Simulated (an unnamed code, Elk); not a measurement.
## Ti: levels with and without spin–orbit coupling

```
Ti
1.0
     0.00000    2.03000    2.03000
     2.03000    0.00000    2.03000
     2.03000    2.03000    0.00000
Ti
1
Direct
  0.00000 0.00000 0.00000
```

The cell is COD entry 1534878, as deposited and not checked against the literature; nothing was relaxed.

All numbers are computed: DFT, PBE, all-electron APW+lo, Dirac cores, scalar-relativistic bands (Elk 11.2.3 with local patches); DFT, PBE, all-electron APW+lo, Dirac cores, scalar-relativistic bands with second-variational spin-orbit coupling (Elk 11.2.3 with local patches).

Settings: a Γ-centred 12×12×12 k mesh, Fermi–Dirac smearing of 0.0272 eV, R·Kmax = 8 on the mean sphere radius, lmax = 10, no spin polarisation; the unnamed code's LAPW agrees with Elk's plain run of this crystal in finding no gap (where the two part, Elk's levels and gaps are left out).

Levels between -8 and 5 eV, each run counted from its own valence-band top where it has a gap, else its Fermi level. Scalar levels are listed once for both spins; with the coupling every spinor state is counted. Levels near the edges of the range can cross them.

Problem. At Γ (0.000, 0.000, 0.000) the scalar-relativistic levels are -6.17, 0.89 (×3), 2.61 (×2). What are they with spin–orbit coupling?

Solution. -6.17 (×2), 0.88 (×4), 0.91 (×2), 2.61 (×4).

Problem. At K (0.375, 0.375, 0.750) the scalar-relativistic levels are -1.82, -1.29, 0.71, 2.69, 3.60. What are they with spin–orbit coupling?

Solution. -1.82 (×2), -1.29 (×2), 0.71 (×2), 2.69 (×2), 3.60 (×2).

Wall times: unnamed code, 8.2 s on one thread (processor not recorded). Some hosts were shared with other jobs. The unnamed code was a development build.
